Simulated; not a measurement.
Input of a run:

Contents of input.yaml:

```yaml
crystal:
  lattice:
    - [5.1340115123, 0.0, 0.0]
    - [0.0, 3.59888445, 0.0]
    - [-1.205881944, 0.0, 9.0894540011]
  atoms:
    - { symbol: Hf, position: [0.713101, 0.251785, 0.34515] }
    - { symbol: Hf, position: [0.286126, 0.744906, 0.65131] }
    - { symbol: S, position: [0.463768, 0.741049, 0.179458] }
    - { symbol: S, position: [0.521405, 0.244816, 0.820653] }
    - { symbol: S, position: [0.766693, 0.741652, 0.54682] }
    - { symbol: S, position: [0.236474, 0.225543, 0.446282] }
    - { symbol: S, position: [0.125292, 0.257699, 0.819201] }
    - { symbol: S, position: [0.872565, 0.740487, 0.182069] }
hamiltonian:
  xc: pbesol
  pseudopotentials: { kind: paw }
kpoints:
  mp_grid: { grid: [5, 7, 3] }
scf:
  occupations: { method: fermi_dirac, width: 0.05 }
output:
  forces: true
  stress: true
  eigenvalues: true
```

Potentials or basis: built-in PAW.

Run with:

```console
$ dft run input.yaml --threads 4 --pin off --max-ram 11264MiB --backend cpu --events-out ev --progress --plain --runs-dir out
```

Predict the band gap on the k mesh.

1.00 eV, indirect (least direct gap 1.02 eV).

What does it give for the pressure?

-0.5 GPa.

Forces in eV/Å, atoms in the order of the input:
```
Hf  -0.254 -0.519  0.515
Hf   0.050  0.009 -0.511
S    0.089  0.124 -0.093
S    1.065 -0.115  0.041
S   -0.236  0.093  0.445
S    0.097  0.404 -0.021
S   -1.029 -0.174  0.015
S    0.217  0.178 -0.391
```

Caveat: odd divisions of the mesh miss points on the zone boundary, where band edges often lie, so the gap on the mesh can be too wide; spin-orbit coupling is left out, which moves the levels of the heavy elements; the PAW data sets come from PBE, with cores solved anew for the run's functional, which leaves a small shift of forces and pressure. A k mesh can miss the band edges.

Time and hardware: the PBEsol single point behind this (8 atoms in its input) took 16 s on 4 threads of Arm Neoverse V1, with a peak memory of 0.66 GiB. The host was shared with other jobs. The program was a development build.
